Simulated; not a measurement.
## What moves the pressure of NbN?

```
CELL_PARAMETERS angstrom
0.00000 2.19450 2.19450
2.19450 0.00000 2.19450
2.19450 2.19450 0.00000
ATOMIC_POSITIONS crystal
Nb 0.50000 0.50000 0.50000
N 0.00000 0.00000 0.00000
```

Atoms are numbered in the order listed.

The geometry is COD entry 1538667, unchecked; take it as a test cell.

Theory: DFT, PBE, all-electron LAPW, scalar-relativistic.

Numerical set-up: a Γ-centred 13×13×13 k mesh, Fermi–Dirac smearing of 0.08 eV, basis error target 0.25 meV/atom, no spin polarisation.

In this reference run the pressure is 7.1 GPa (positive in compression). Each change below is made alone, on the same k mesh, with fractional coordinates held unless an atom is moved; x, y and z are the Cartesian axes.

Order the changes by the shift of the pressure, most negative first.
A. volume scaled by 0.98
B. no relativity
C. x and y strained by +4 %, z held
D. volume scaled by 1.01
E. equal xy, yz and zx engineering shear strains of -3 %
F. volume scaled by 1.02

C (-21.3 GPa), F (-6.4 GPa), D (-3.3 GPa), E (+0.3 GPa), B (+3.3 GPa), A (+7.1 GPa).

Cost: 7 timed runs behind this (inputs of 2 atoms) needed 26 to 67 s of wall time each (median 32 s), on one thread of Arm Neoverse V1 or Intel Xeon Platinum 8488C (Sapphire Rapids). The hosts were shared, so the times are rough. The program was a development build.
